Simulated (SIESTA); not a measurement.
## BaO2 under changes of volume

One of the cells (16.654 Å³/atom); the others are scaled copies at fixed shape and fractional positions:

```xyz
3
Lattice="-1.9134 1.9134 3.4117 1.9134 -1.9134 3.4117 1.9134 1.9134 -3.4117" Properties=species:S:1:pos:R:3 pbc="T T T"
Ba    0.0000    0.0000    0.0000
O     0.0000    0.0000    4.1576
O     0.0000    0.0000    2.6659
```

| Item | Value |
| --- | --- |
| Program | SIESTA 5.4.2 |
| Functional | PBEsol |
| Potentials or basis | PseudoDojo 0.4 standard (PBEsol files) |
| Basis | DZP (energy shift 0.003 Ry; two zetas on semicore shells; d shell added on Ba) |
| Grid cutoff | 800 Ry |
| Energy shift | 0.003 Ry |
| k mesh | 10 × 10 × 10 |
| Occupations | fermi-dirac, width 0.05 eV |
| Spin | no spin polarisation |

```tsv
volume (Å³/atom)	energy over the lowest point (meV/atom)	pressure (GPa)	gap on the mesh (eV)	largest force (eV/Å)
15.348	20.11	7.1	1.79	0.708
15.674	8.29	4.6	1.84	0.489
16.001	?	?	?	?
16.654	0.00	-1.5	1.95	0.080
16.981	4.72	-3.1	1.99	0.249
17.307	12.52	-4.5	2.02	0.409
```

Q: What does the run at 16.001 Å³/atom give?

A: Energy over the lowest point 1.33 meV/atom; pressure 2.3 GPa; gap on the mesh 1.88 eV; largest force 0.285 eV/Å.

Worked out: A Birch-Murnaghan fit of order 3 (a polynomial in V^(-2/3)) to the other rows has its minimum at 16.38 Å³/atom with B0 = V·E''(V) = 94 GPa and B' = 4.8 at fixed shape and positions, which overstates the stiffness. It gives 1.33 meV/atom at 16.001 Å³/atom, against the run's 1.33, and -dE/dV = 2.3 GPa, against 2.3. A straight line through the other rows of the gap, of slope 1.9 eV per unit of ln V (its deformation potential), gives 1.87 eV, against the run's 1.88.

Energies are extrapolated to zero smearing.

Caveats: this set's barium file shifts pressures by up to 1 GPa against other sets; spin-orbit coupling is left out, which moves the levels of the heavy elements; the basis of atomic orbitals isn't converged, which shifts pressures, moduli and gaps.

A mesh can miss the band edges.

Time and hardware: 6 timed runs behind this (PBEsol single point; inputs of 3 atoms) took 49 to 56 s of wall time each (median 52 s), on one thread of Intel Xeon 6975P-C (Granite Rapids). Launch command of the longest: `siesta < BaO2.fdf > BaO2.out 2>&1`. The hosts were shared with other jobs, which can slow a run.
